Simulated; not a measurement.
ZrSeS:

```
CELL_PARAMETERS angstrom
3.75002 0.00000 0.00000
-1.87501 3.24762 0.00000
0.00000 0.00000 6.23482
ATOMIC_POSITIONS crystal
Zr 0.00000 0.00000 0.01251
Se 0.66667 0.33333 0.75338
S 0.33333 0.66667 0.23411
```

The cell comes from a database or a generator and needn't be the stable form of this composition.

* Program: an electronic-structure code
* Task: relaxation of cell and atoms
* Functional: PBEsol
* Dispersion: D3(BJ)-ATM
* Potentials or basis: built-in PAW
* Cutoff: 420 eV (not typed: the program's choice for these potentials)
* k mesh: 8 × 8 × 5
* Occupations: fermi-dirac, width 0.05 eV
* Spin: no spin polarisation

At the start: volume 25.31 Å³/atom.

**Question.** How do energy, volume and symmetry change on relaxing?

**Answer.** It ends after 7 steps and the volume is 21.76 Å³/atom (-14.0 %); space group P3m1 (No. 156, to 0.05 Å).

Step by step:
| step | energy change (eV) | largest force (eV/Å) | volume (Å³) |
| --- | --- | --- | --- |
| 1 | 0.0000 | 0.1632 | 75.93 |
| 2 | -0.1037 | 0.1641 | 66.33 |
| 3 | -0.1409 | 0.1132 | 64.88 |
| 4 | -0.1441 | 0.0461 | 65.52 |
| 5 | -0.1445 | 0.0005 | 65.24 |
| 6 | -0.1445 | 0.0001 | 65.29 |
| 7 | -0.1436 | 0.0005 | 65.29 |

Final structure:
```
Zr Se S
1.0
     3.63152    0.00000    0.00000
    -1.81576    3.14499    0.00000
     0.00000    0.00000    5.71634
Zr Se S
1 1 1
Direct
  0.00000 0.00000 0.01329
  0.66667 0.33333 0.72567
  0.33333 0.66667 0.26104
```

Caveat: the plane-wave basis is chosen anew once the cell has moved, so the energies of steps on either side of that aren't comparable; the PAW data sets come from PBE, with cores solved anew for the run's functional, which leaves a small shift of forces and pressure.

Run time: the run behind this (3 atoms in its input) needed 1.8 min of wall time on 2 threads of Intel Xeon at 2.5 GHz (Skylake/Cascade Lake), with a peak memory of 0.47 GiB. Command: `dft run input.yaml --threads 2 --pin off --max-ram 5632MiB --backend cpu --events-out ev --progress --plain --runs-dir out`. The host was shared with other jobs. The program was a development build.
